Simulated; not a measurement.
# MnAu: the effect of functional

Crystal: MnAu.

```xyz
2
Lattice="3.2500 0.0000 0.0000 0.0000 3.2500 0.0000 0.0000 0.0000 3.2500" Properties=species:S:1:pos:R:3 pbc="T T T"
Au    0.0000    0.0000    0.0000
Mn    1.6250    1.6250    1.6250
```

The cell comes from a database or a generator and needn't be the stable form of this composition.

The cell isn't the ideal one: volume scaled by 1.04.

Alike in all runs:

| Item | Value |
| --- | --- |
| Program | unnamed code |
| Task | single point |
| Potentials or basis | all-electron LAPW, scalar-relativistic |
| Cutoff | 244 eV (chosen from the basis error) |
| Basis error allowed | 0.001 eV/atom |
| k mesh | 8 × 8 × 8 |
| Occupations | fermi-dirac, width 0.05 eV |
| Spin | collinear spin, ferromagnetic start |
| Starting moments | [0.0, 4.0] μB |

Problem. One run gave: pressure -3.7 GPa; moment 4.38 μB. Which functional did it use?
A. PBEsol
B. LDA
C. r2SCAN

Solution. C.

```csv
functional,pressure (GPa),moment (μB)
LDA,-14.4,4.08
PBEsol,-9.4,4.17
r2SCAN,-3.7,4.38
```

Wall-clock times with 2 atoms in the input: LDA single point, 17 s; PBEsol single point, 19 s; r2SCAN single point, 35 s. They ran on 2 threads of Arm Neoverse V1. Each time covers all that its run computed. The hosts were shared, and the program was a development build.
